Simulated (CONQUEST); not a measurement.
SiC (Moissanite 3C):

```xyz
4
Lattice="3.0816 0.0000 0.0000 0.0000 3.0816 0.0000 0.0000 0.0000 4.3580" Properties=species:S:1:pos:R:3 pbc="T T T"
Si    1.5299    1.6139    2.1758
Si    3.0707    0.0731    4.3548
C     0.0183    1.5994    1.1506
C     1.5591    0.0586    3.3296
```

The cell isn't the ideal one: atoms moved at random, drawn with an rms of 0.05 Å.

Base run:

* Program: CONQUEST 1.3
* Functional: PBE
* Potentials or basis: PseudoDojo NC PBE, DZP, multi-site functions of range 6.5 bohr, grid cutoff 120 Ha
* k mesh: 9 × 9 × 6
* Occupations: fermi-dirac, width 0.05 eV
* Spin: no spin polarisation

Its results: band gap on the k mesh 1.19 eV; pressure 2.9 GPa; largest force 1.453 eV/Å.

Q: The run is repeated on the same cell with these changes: potentials or basis from PseudoDojo NC PBE, DZP, multi-site functions of range 6.5 bohr, grid cutoff 120 Ha to PseudoDojo NC PBE, DZP, multi-site functions of range 5 bohr, grid cutoff 120 Ha. What comes out?

A: Band gap on the k mesh 6.88 eV; pressure 4.1 GPa; largest force 1.381 eV/Å.

Caveats: multi-site functions contract the basis, which raises the energy a little and makes forces and stress less exact; an odd mesh through Γ misses points on the zone boundary, where band edges often lie; the basis of atomic orbitals isn't converged, which shifts pressures, moduli and gaps; the box holds several primitive cells, so bands are folded and the points are those of the box's own zone (some runs).

Time and hardware: of two timed runs behind this (PBE single point), the shorter needed 38 s of wall time and the longer 45 s, on one thread of Intel Xeon 6975P-C (Granite Rapids). Launch command: `Conquest`. The hosts were shared with other jobs, which can slow a run.
